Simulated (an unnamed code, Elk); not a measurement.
# LaAg: Fourier components of the all-electron density

```yaml
crystal:
  lattice:
    - [3.80799, 0.00000, 0.00000]
    - [0.00000, 3.80799, 0.00000]
    - [0.00000, 0.00000, 3.81828]
  atoms:
    - { symbol: La, position: [0.50000, 0.50000, 0.50000] }
    - { symbol: Ag, position: [0.00000, 0.00000, 0.00000] }
```

Atom numbers follow the list: La1, Ag2.

Structure from Materials Project entry mp-1948 (possibly hypothetical), not relaxed further.

No spin–orbit coupling, which matters for the heavy atoms here.

Computed with DFT, PBE, all-electron APW+lo, Dirac cores, scalar-relativistic bands in Elk 11.2.3 with local patches.

Numerical set-up: a Γ-centred 8×8×8 k mesh, Fermi–Dirac smearing of 0.0544 eV, R·Kmax = 8 on the mean sphere radius, lmax = 10, no spin polarisation; local orbitals for empty d or f shells were added to the species files; the unnamed code's LAPW agrees with Elk's plain run of this crystal in finding no gap (where the two part, Elk's levels and gaps are left out).

|F| is in electrons for the cell listed above (2 atoms), for atoms at rest (no thermal factor, no anomalous dispersion); h k l refer to that cell's reciprocal vectors, one member of each set of equal d and |F|.

```tsv
h k l	count	d (Å)	sin θ/λ (1/Å)	F modulus (e)
0 0 1	2	3.8183	0.131	7.69
1 0 0	4	3.8080	0.131	7.69
1 0 1	8	2.6963	0.185	84.95
1 1 0	4	2.6927	0.186	84.92
1 -1 -1	8	2.2005	0.227	7.33
0 0 2	2	1.9091	0.262	?
0 2 0	4	1.9040	0.263	75.58
0 1 -2	8	1.7067	0.293	?
0 2 1	8	1.7039	0.293	?
2 1 0	8	1.7030	0.294	6.94
1 1 2	8	1.5574	0.321	69.42
1 -2 1	16	1.5553	0.321	69.37
```

Question: Fill in the row 0 2 1.

Answer: |F| = 6.94 e.

Question: Fill in the row 0 0 2.

Answer: |F| = 75.66 e.

Question: Fill in the row 0 1 -2.

Answer: |F| = 6.95 e.

Question: What is F(000)?

Answer: The number of electrons in the cell, 104.

Wall time with 2 atoms in the input: unnamed code, 39 s on one thread (processor not recorded). The unnamed code was a development build.
